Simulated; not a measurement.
# SrFeO3 (Pm-3m): band structure with PBEsol

Aim: the band structure of SrFeO3 with PBEsol.

Program: an electronic-structure code. These are calculated values, not measurements. Logs are shortened: lines on timing, memory, paths and dates and some standing lists are left out, and cuts for length are marked.

## 1. Starting point

The structure is cubic, space group Pm-3m (No. 221). Conventional cell: a = 3.829 Å, b = 3.829 Å, c = 3.829 Å, α = 90.00°, β = 90.00°, γ = 90.00°. Sr (site symmetry m-3m) has 12 O at 2.71 Å as nearest neighbours. Around Fe (site symmetry m-3m) lie 6 O at 1.91 Å. Around O (site symmetry 4/mmm) lie 2 Fe at 1.91 Å.

The cell is a database's computed one.

## 2. Band structure, PBEsol, non-collinear spin, ferromagnetic start, spin-orbit coupling

input.yaml

```yaml
crystal:
  lattice:
    - [3.8288137933, 0.0, 0.0]
    - [0.0, 3.8288137933, 0.0]
    - [0.0, 0.0, 3.8288137933]
  atoms:
    - { symbol: Sr, position: [0.0, 0.0, 0.0] }
    - { symbol: Fe, position: [0.5, 0.5, 0.5], spin: 3.0, spin_axis: [0.0, 0.0, 3.0] }
    - { symbol: O, position: [0.5, 0.5, 0.0] }
    - { symbol: O, position: [0.5, 0.0, 0.5] }
    - { symbol: O, position: [0.0, 0.5, 0.5] }
hamiltonian:
  xc: pbesol
  pseudopotentials: { kind: paw_fr }
magnetization:
  noncollinear: true
  spin_orbit: true
kpoints:
  mp_grid: { grid: [5, 5, 5] }
  band_path:
    path:
      - [[0.0, 0.0, 0.0], [0.0, 0.5, 0.0], [0.5, 0.5, 0.0], [0.0, 0.0, 0.0], [0.5, 0.5, 0.5], [0.0, 0.5, 0.0]]
      - [[0.5, 0.5, 0.0], [0.5, 0.5, 0.5]]
    npoints: 14
scf:
  occupations: { method: fermi_dirac, width: 0.05 }
  n_extra_bands: 12
output:
  forces: true
  stress: true
  eigenvalues: true
  fatbands: true
```

Potentials or basis: built-in PAW.

Launch:

```sh
> dft run input.yaml --threads 2 --pin off --max-ram 5632MiB --backend cpu --events-out ev --progress --plain --runs-dir out
```

What it wrote:

```text
Warning: output.stress: scf.convergence.dr2_threshold = 1e-7 eV (the SCF's general default) is looser than the 5e-10 eV advised for a printed stress (1e-10 eV for each atom of the cell: 5). What an SCF threshold leaves in a stress goes as its square root, and in the free energy as the threshold itself, and one threshold admits the most on a small cell: of the crystals measured, under no hybrid functional and no lock of the moments, on runs that ended without the residual-converged pass, on stresses that held no estimate of that error, the worst erred by over 100 MPa in a component at 1e-7 eV an atom and by under 5 at 1e-10. Set scf.convergence.dr2_threshold to 5e-10 eV or tighter. The threshold is an SCF's pass mark: one that does not reach it within its budget of iterations ends unconverged, or closes short of it on a stop that the run arms, and scf.convergence.dr2_threshold's page says what that costs each kind of run
Warning: RAYON_NUM_THREADS=2 ignored (pool sized by the plan → 2); use --threads N
scf.n_extra_bands = 12 over 44 filled bands (N_el = 44.0): the run solves 56 bands
Engine: dft, aarch64-unknown-linux-gnu
Pseudopotentials: kind: paw_fr
Pseudopotential: Sr, paw_fr, valence charge 10, recommended cutoff 420 eV (normal), Sr.paw#standard-fr
Pseudopotential: Fe, paw_fr, valence charge 16, recommended cutoff 420 eV (normal), Fe.paw#standard-fr
Pseudopotential: O, paw_fr, valence charge 6, recommended cutoff 420 eV (normal), O.paw#standard-fr
Functional definition: PBEsol
  exchange = pbesol_x
  correlation = pbesol_c
Crystal: 5 atoms, lattice volume = 56.130 Å³
Basis set: ecut = 420 eV, 1045 PW (Γ), exchange–correlation on 54×54×54 points (8 copies of the dense FFT grid, shifted against one another)
Bands: 56, of which v1, the nominal top of the filled ones, is band 44 counted from 1 (43 counted from 0)
Symmetry: 8 space group operations + 8 with time reversal
Magnetic group: BNS 123.345 (UNI 1005), of the structure as read, at distance tolerance 3.8e-5 Å
k-points: 18 of 125 (time reversal used)
Projection manifold: j_resolved (fully-relativistic pseudo-atomic orbitals)
Non-local potential: Sr, projectors of the file, l = 0: 3, l = 1: 4, l = 2: 4
Non-local potential: Fe, projectors of the file, l = 0: 3, l = 1: 4, l = 2: 6, l = 3: 2
Non-local potential: O, projectors of the file, l = 0: 2, l = 1: 4, l = 2: 2
PAW form: soft (Blöchl's): semilocal exchange-correlation on the pseudo side does not see the compensation charge
PAW frozen core: Sr, regenerated for the run's functional, and the local potential with it (the file was generated under x = pbe(κ = 0.804, μ = 0.2195149727645171), c = pbe(β = 0.06672455060314922))
PAW frozen core: Fe, regenerated for the run's functional, and the local potential with it (the file was generated under x = pbe(κ = 0.804, μ = 0.2195149727645171), c = pbe(β = 0.06672455060314922))
PAW frozen core: O, regenerated for the run's functional, and the local potential with it (the file was generated under x = pbe(κ = 0.804, μ = 0.2195149727645171), c = pbe(β = 0.06672455060314922))
PAW one-centre angular grid: Sr, 110 points (default); XC on 64 Gauss nodes
PAW one-centre angular grid: Fe, 590 points (default); XC on 64 Gauss nodes
PAW one-centre angular grid: O, 110 points (default); XC on 64 Gauss nodes
Initial density: superposition of atomic densities (chi_scale 0.1, normalization cell, long waves kept (reshape's long-wave potential 0.00 eV rms))
Starting moments: Σ|m| = 3 μB on 1 of 5 sites
Initial wavefunctions: pseudopotential atomic-orbital guess
Functional: x = pbesol(κ = 0.804, μ = 0.12345679012345678), c = pbesol(β = 0.046)
SCF iter   1: F=—  HF=-9627.797418 eV  |F-HF|=—  |Δ(HF+E_count)|=         —  Δρ=1.04e-1  dr2=4.95e0  dr2_m=1.94e-1  ethr=3.10e-3  |M|=3.07e0 ∫|m|=3.15e0 μB  |m|>n=0.0e0 m-floor=0.0e0 τ_xc=0.0e0 mc-row=0.0e0  β_m=0.30  ⟨swp⟩=8.1  Hψ=5232  notcnv=0  defer=6
preconditioner: auto → Kerker (q_TF=auto, 2.620 Å⁻¹)  [metal: Δε(μ)=0.012 eV  Ē_g=11.925 eV  σ=0.050 eV  W_gap=0.06  n_scr=18 (ndim 8)  ℏωp=28.9 eV  f_vac=0.000  D(μ)=3.27/eV (n_scr^D=26)]
spin=Noncollinear: Kerker preconditioning applied to the charge; magnetization (m_x, m_y, m_z) channels mix plain (no charge-response kernel on spin).
[... 10 lines left out ...]
Mixer restart at iter 11: flushing history
spin-set hold released at iteration 11 (settled: charge residual and site-moment steps within their bounds): the magnetisation degrees of freedom join the quasi-Newton model from the next iteration; the mixer history was flushed
SCF iter  12: F=—  HF=-9627.164406 eV  |F-HF|=—  |Δ(HF+E_count)|=   1.11e-4  Δρ=3.85e-4  dr2=1.22e-6  dr2_m=1.91e-5  ethr=1.17e-9  |M|=3.10e0 ∫|m|=3.22e0 μB  |m|>n=0.0e0 m-floor=0.0e0 τ_xc=4.7e-4 mc-row=0.0e0  β_m=0.65  ⟨swp⟩=3.0  Hψ=1944  notcnv=0  defer=44
SCF iter  13: F=—  HF=-9627.164537 eV  |F-HF|=—  |Δ(HF+E_count)|=   1.31e-4  Δρ=2.04e-4  dr2=1.76e-5  dr2_m=3.45e-6  ethr=1.17e-9  |M|=3.10e0 ∫|m|=3.22e0 μB  |m|>n=0.0e0 m-floor=0.0e0 τ_xc=4.8e-4 mc-row=0.0e0  β_m=0.69  ⟨swp⟩=3.8  Hψ=2284  notcnv=0  defer=44
SCF iter  14: F=—  HF=-9627.164710 eV  |F-HF|=—  |Δ(HF+E_count)|=   1.74e-4  Δρ=2.35e-4  dr2=2.84e-5  dr2_m=4.81e-6  ethr=1.17e-9  |M|=3.10e0 ∫|m|=3.22e0 μB  |m|>n=0.0e0 m-floor=0.0e0 τ_xc=4.9e-4 mc-row=0.0e0  β_m=0.69  ⟨swp⟩=3.0  Hψ=2182  notcnv=0  defer=44
SCF iter  15: F=—  HF=-9627.164708 eV  |F-HF|=—  |Δ(HF+E_count)|=   2.49e-6  Δρ=2.52e-5  dr2=2.47e-7  dr2_m=6.72e-9  ethr=1.17e-9  |M|=3.10e0 ∫|m|=3.22e0 μB  |m|>n=0.0e0 m-floor=0.0e0 τ_xc=4.8e-4 mc-row=0.0e0  β_m=0.81  ⟨swp⟩=3.0  Hψ=2154  notcnv=0  defer=44
SCF iter  16: F=-9627.164708 eV  HF=-9627.164708 eV  |F-HF|=6.63e-8  |Δ(HF+E_count)|=   1.59e-8  Δρ=1.31e-5  dr2=7.65e-8  dr2_m=1.78e-9  ethr=2.27e-10  |M|=3.10e0 ∫|m|=3.22e0 μB  |m|>n=0.0e0 m-floor=0.0e0 τ_xc=4.9e-4 mc-row=0.0e0  ⟨swp⟩=11.8  Hψ=4432  notcnv=0
SCF 1 converged in 16 iterations: F = -9627.164708 eV  dr2 = 7.65e-8
NSCF: frozen V_eff on 86 k-points
SCF converged after 16 iterations
Magnetization: |M| = 3.1010 μB,  M = (-0.0000, -0.0000, +3.1010) μB
Absolute magnetization: 3.2342 μB (∫|m|, with the PAW one-centre terms)
  site 0: m = (-0.0000, +0.0000, +0.0104) μB, |m| = 0.0104 μB  (R = 1.12 Å)
  site 1: m = (+0.0000, -0.0000, +2.4391) μB, |m| = 2.4391 μB  (R = 0.79 Å)
  site 2: m = (-0.0000, -0.0000, +0.1196) μB, |m| = 0.1196 μB  (R = 0.79 Å)
  site 3: m = (-0.0000, +0.0000, +0.1193) μB, |m| = 0.1193 μB  (R = 0.79 Å)
  site 4: m = (-0.0000, -0.0000, +0.1193) μB, |m| = 0.1193 μB  (R = 0.79 Å)
Free energy (F): -9627.164708 eV
Harris-Foulkes:  -9627.164708 eV  (|F-HF|=6.63e-8)
Internal energy: -9627.143946 eV  (E = F + TS)
E sigma→0 (E₀):  -9627.154327 eV
Entropy (-TS):   -0.020761 eV (-4.152 meV/atom)
Fermi energy:    11.067224 eV
--- Per-component energies (eV) ---
  E_band       = -354.893209
  E_kinetic    = 1112.181041
  E_local      = -4343.954152  (includes V_loc(G=0)·N_el)
  E_nonlocal   = 565.616734
  E_hartree    = 1670.368121
  E_xc         = -507.242892
  E_vxc        = -593.430938  (∫ρ·V_xc dr)
  E_paw        = -4431.534308  (= ΣΔE_a)
  E_vpaw       = -436.057174  (= ΣTr[D̂ρ^β])
  E_aug_tail   = 0.008539  (compensation charges beyond the density's cutoff)
  E_ewald      = -3693.007883
  E_core_change = 0.420853  (= ΣΔE_core)
  E_smearing   = -0.020761  (= −TS)
  E_closure    = -0.000000  (closes the sum)
  Σ components = -9627.164708   (vs F -9627.164708, Δ=0.00e0)
--- Forces (eV/Å), atoms counted from 1 ---
  atom   1  Sr     0.00000000     0.00000000     0.00000000
  atom   2  Fe     0.00000000    -0.00000000     0.00000000
  atom   3  O      0.00000000     0.00000000     0.00000000
  atom   4  O      0.00000000     0.00000000     0.00000000
  atom   5  O      0.00000000    -0.00000000     0.00000000
  max |Σ_I F_I| component: 2.33e-18 eV/Å
--- Stress (GPa, compression-positive) ---
       -7.043563       0.000000       0.000000
        0.000000      -7.043563       0.000000
        0.000000       0.000000      -7.033024
  P = ⅓ Tr σ = -7.0401 GPa (-70.401 kbar)
--- Band table (eV; the first three rows and the last of 18) ---
  k-point 0: bands = ["-78.7476", "-75.6514", "-45.5457", "-45.0803", "-44.3653", "-42.1825", "-41.7233", "-41.3565", "-21.9263", "-21.9158", "-7.8876", "-7.6686", "-6.3501", "-6.3499", "-6.0907", "-6.0905", "-4.7440", "-4.7392", "-3.6233", "-3.6180", "-3.6127", "-3.6075", "6.1896", "6.2172", "6.2641", "6.3705", "6.3976", "6.4187", "7.4256", "7.4546", "7.4873", "8.8609", "8.8662", "8.8719", "8.9052", "8.9117", "9.1843", "9.1900", "9.1955", "9.6059", "9.6291", "9.6604", "9.8256", "9.8495", "9.8692", "10.1503", "10.1712", "10.2039", "11.3484", "11.3501", "15.8450", "15.8450", "15.9356", "15.9357", "16.8537", "17.0137"]
  k-point 1: bands = ["-78.7476", "-75.6514", "-45.5457", "-45.0809", "-44.3652", "-42.1825", "-41.7243", "-41.3565", "-21.9147", "-21.9044", "-7.8777", "-7.6658", "-6.4794", "-6.3341", "-6.2390", "-6.0746", "-4.6396", "-4.6384", "-3.5946", "-3.5792", "-3.4579", "-3.4387", "5.4155", "5.8754", "6.1752", "6.2281", "6.3677", "6.4192", "7.0359", "7.0825", "7.4643", "8.2670", "8.4777", "8.5052", "8.5386", "8.8469", "8.8495", "8.9196", "9.0643", "9.0907", "9.5340", "9.5753", "9.6959", "9.7425", "10.1932", "10.5709", "11.0472", "11.0960", "11.3549", "12.3536", "16.5127", "16.5230", "16.6035", "16.6358", "17.7659", "17.9368"]
  k-point 2: bands = ["-78.7476", "-75.6514", "-45.5456", "-45.0819", "-44.3651", "-42.1825", "-41.7258", "-41.3564", "-21.8959", "-21.8857", "-7.9200", "-7.7206", "-6.5464", "-6.3188", "-6.3084", "-6.0482", "-4.5358", "-4.5354", "-3.5472", "-3.5324", "-3.2205", "-3.1878", "4.4484", "5.1804", "6.1953", "6.2325", "6.3976", "6.4243", "6.4946", "6.5401", "7.4794", "7.5987", "7.7876", "7.8380", "7.9121", "8.0928", "8.3798", "8.9210", "9.1021", "9.1330", "9.3334", "9.3641", "9.9872", "10.0362", "10.2318", "11.3602", "11.4306", "11.8030", "11.8537", "13.2518", "17.6360", "17.7797", "17.8183", "17.9226", "18.7665", "18.8007"]
  k-point 17: bands = ["-78.7476", "-75.6514", "-45.5470", "-45.0817", "-44.3668", "-42.1845", "-41.7255", "-41.3588", "-21.8464", "-21.8370", "-6.8162", "-6.6067", "-6.5373", "-6.5238", "-6.3149", "-6.2975", "-4.8590", "-4.8479", "-3.8736", "-3.8576", "-3.7515", "-3.7297", "4.0182", "4.1945", "4.6172", "4.6187", "5.4159", "5.5654", "5.5792", "5.6147", "5.6241", "6.3433", "6.5423", "6.5779", "9.7610", "9.7648", "9.7856", "9.8705", "9.8755", "9.9420", "10.1097", "10.1174", "10.2911", "12.0525", "12.0886", "12.1126", "13.3631", "13.3652", "14.8990", "14.9000", "17.8872", "17.9644", "17.9858", "18.0011", "18.0684", "18.0832"]
```

It took 44 s on 2 threads of Arm Neoverse V2, shared host; peak memory 0.58 GiB.

What came out:

| Item | Value |
| --- | --- |
| Free energy | -9627.1647 eV |
| Pressure | -7.0 GPa |
| Band gap on the k mesh | none (metal or under the smearing width) |
| Net moment | 3.10 μB per cell |
| Absolute moment | 3.23 μB per cell |

Levels at the corners of the path, in eV from the Fermi level:
```
point  band 42  band 43  band 44  band 45  band 46  band 47
    Γ    -1.41    -1.24    -1.22    -1.20    -0.92    -0.90
    X    -1.75    -1.00    -1.00    -0.83     0.29     0.48
    M    -1.08    -0.99    -0.74     0.75     0.80     0.91
    Γ    -1.41    -1.24    -1.22    -1.20    -0.92    -0.90
    R    -0.64    -0.64     1.13     1.15     1.17     2.69
    X    -1.75    -1.00    -1.00    -0.83     0.29     0.48
    M    -1.08    -0.99    -0.74     0.75     0.80     0.91
    R    -0.64    -0.64     1.13     1.15     1.17     2.69
```

Moments on the atoms (μB; x, y, z):
```
Sr  0.00 0.00 0.02
Fe  0.00 0.00 2.52
O   0.00 0.00 0.38
O   0.00 0.00 0.38
O   0.00 0.00 0.38
```

Caveat: the pressure holds a Pulay correction of +0.7 GPa for the finite cutoff; a cell with one magnetic atom can't hold antiferromagnetic order, which such compounds often take; semilocal functionals often make such compounds metallic where correlation or magnetic order opens a gap, which also shifts bond lengths; the PAW data sets come from PBE, with cores solved anew for the run's functional, which leaves a small shift of forces and pressure; the thresholds are loose for stress.
